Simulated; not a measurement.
Two inputs for Li2TiGeO5

This input was run with an electronic-structure code:

```yaml
crystal:
  lattice:
    - [6.659297, 0.0, 0.0]
    - [0.0, 6.659297, 0.0]
    - [0.0, 0.0, 4.552501]
  atoms:
    - { symbol: Li, position: [0.75, 0.25, 0.5] }
    - { symbol: Li, position: [0.25, 0.25, 0.5] }
    - { symbol: Li, position: [0.25, 0.75, 0.5] }
    - { symbol: Li, position: [0.75, 0.75, 0.5] }
    - { symbol: Ti, position: [0.0, 0.5, 0.104363] }
    - { symbol: Ti, position: [0.5, 0.0, 0.895637] }
    - { symbol: Ge, position: [0.5, 0.5, 0.0] }
    - { symbol: Ge, position: [0.0, 0.0, 0.0] }
    - { symbol: O, position: [0.5, 0.713568, 0.7685] }
    - { symbol: O, position: [0.5, 0.286432, 0.7685] }
    - { symbol: O, position: [0.5, 0.0, 0.272607] }
    - { symbol: O, position: [0.0, 0.5, 0.727393] }
    - { symbol: O, position: [0.713568, 0.5, 0.2315] }
    - { symbol: O, position: [0.0, 0.786432, 0.2315] }
    - { symbol: O, position: [0.0, 0.213568, 0.2315] }
    - { symbol: O, position: [0.286432, 0.5, 0.2315] }
    - { symbol: O, position: [0.786432, 0.0, 0.7685] }
    - { symbol: O, position: [0.213568, 0.0, 0.7685] }
kpoints:
  mp_grid: { grid: [3, 3, 5] }
scf:
  occupations: { method: fermi_dirac, width: 0.02 }
  mixing: { algorithm: anderson, beta: 0.005, ndim: 1 }
  max_iter: 75
hamiltonian:
  xc: pbe
  pseudopotentials: { kind: paw }
output:
  forces: true
  stress: true
  populations: true
  efg:
    quadrupole_moments_barn: { Li: -0.0401, Ti: 0.247, Ge: -0.196, O: -0.02558 }
    contact_densities: true
```

```sh
dft run input.yaml --threads 1 --pin off --max-ram 2560MiB --backend cpu --events-out ev --progress --plain --runs-dir out
```

It converged. Of its output the block on the nuclei alone is shown, without the SCF iterations, energies, forces and stress (one atom of each set):

```
--- PAW observables at the nuclei: V_zz in 10²¹ V/m², potentials from the cell's mean, atoms counted from 1 ---
  atom   1  Li V_zz =    +0.252940   η = 0.0379   by run symmetry: allowed   C_q = -0.2453 MHz
            electrostatic potential = -169.385120 V   contact ρ = 94.409016 e/Å³
  atom   5  Ti V_zz =    +1.084909   η = 0.0000   by run symmetry: allowed   C_q = +6.4795 MHz
            electrostatic potential = -2524.139755 V   contact ρ = 56792.607861 e/Å³
  atom   7  Ge V_zz =    +0.372178   η = 0.0000   by run symmetry: allowed   C_q = -1.7638 MHz
            electrostatic potential = -4318.734671 V   contact ρ = 210214.044603 e/Å³
  atom   9  O  V_zz =    +9.182738   η = 0.2003   by run symmetry: allowed   C_q = -5.6797 MHz
            electrostatic potential = -621.194995 V   contact ρ = 2156.670367 e/Å³
  atom  11  O  V_zz =    -1.548131   η = 0.0000   by run symmetry: allowed   C_q = +0.9576 MHz
            electrostatic potential = -621.459724 V   contact ρ = 2159.506517 e/Å³
```

Q: Can these gradients be trusted, and how do they compare with a run on standard settings?

A: They agree with the standard run. Against the standard input the change is `scf.mixing`: not typed → {algorithm: anderson, beta: 0.005, ndim: 1}; `scf.max_iter`: not typed → 75. A site carries the number of its first atom; V_zz in 10²¹ V/m².

```json
{"site": "Li", "atom": "1", "V_zz standard": "0.25", "η standard": "0.04", "V_zz here": "0.25", "η here": "0.04"}
{"site": "Ti", "atom": "5", "V_zz standard": "1.09", "η standard": "0.00", "V_zz here": "1.08", "η here": "0.00"}
{"site": "Ge", "atom": "7", "V_zz standard": "0.37", "η standard": "0.00", "V_zz here": "0.37", "η here": "0.00"}
{"site": "O9", "atom": "9", "V_zz standard": "9.18", "η standard": "0.20", "V_zz here": "9.18", "η here": "0.20"}
{"site": "O11", "atom": "11", "V_zz standard": "-1.55", "η standard": "0.00", "V_zz here": "-1.55", "η here": "0.00"}
```

No V_zz moves by more than 0.01. Density mixing stalled, and the program went over to minimising the free energy directly, which can end on another state. SCF iterations: 8 and 37. The changed input holds mixing far too weak, which doesn't reach the result here.

On the reference run: The largest force is 0.3 eV/Å, so the atoms aren't at the calculated equilibrium and relaxing them would move these values. With these PAW files V_zz is typically within 2 to 3 % of all-electron values, but misses above 10 % occur on Li.

Timing: of two timed runs behind this (inputs of 18 atoms), the shorter took 17 s of wall time and the longer 80 s, on one thread of Arm Neoverse V2. The hosts were shared, so the times are rough. The program was a development build.
